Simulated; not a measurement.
Crystal: HgS.

```
Hg S
1.0
     0.00000    2.79076    2.79076
     2.79076    0.00000    2.79076
     2.79076    2.79076    0.00000
Hg S
1 1
Direct
  0.00000 0.00000 0.00000
  0.50000 0.50000 0.50000
```

Measurements of this composition are mostly on another form, of space group No. 152.

- Program: an electronic-structure code
- Task: relaxation of cell and atoms
- Functional: RPBE
- Potentials or basis: built-in PAW
- Cutoff: 420 eV (not typed: the program's choice for these potentials)
- k mesh: 8 × 8 × 8
- Occupations: fermi-dirac, width 0.05 eV
- Spin: no spin polarisation

At the start: volume 21.74 Å³/atom.

Task: How do energy, volume and symmetry change on relaxing?

Result: It ends after 5 steps and the volume is 22.42 Å³/atom (+3.2 %); space group Fm-3m (No. 225, to 0.05 Å).

Step by step:
```csv
step,energy change (eV),largest force (eV/Å),volume (Å³)
1,0.0000,0.0000,43.47
2,-0.0056,0.0000,45.53
3,-0.0075,0.0000,44.89
4,-0.0076,0.0000,44.84
5,-0.0078,0.0000,44.84
```

Final structure:
```
Hg S
1.0
     0.00000    2.81981    2.81981
     2.81981    0.00000    2.81981
     2.81981    2.81981    0.00000
Hg S
1 1
Direct
  0.00000 0.00000 0.00000
  0.50000 0.50000 0.50000
```

Caveat: the plane-wave basis is chosen anew once the cell has moved, so the energies of steps on either side of that aren't comparable; the PAW data sets come from PBE, with cores solved anew for the run's functional, which leaves a small shift of forces and pressure.

Timing: the RPBE cell relaxation behind this (2 atoms in its input) took 3.5 s of wall time on 2 threads of AMD EPYC 7R43 (Zen 3), with a peak memory of 0.37 GiB. Command: `dft run input.yaml --threads 2 --pin off --max-ram 5632MiB --backend cpu --events-out ev --progress --plain --runs-dir out`. The host was shared, so the time is rough. The program was a development build.
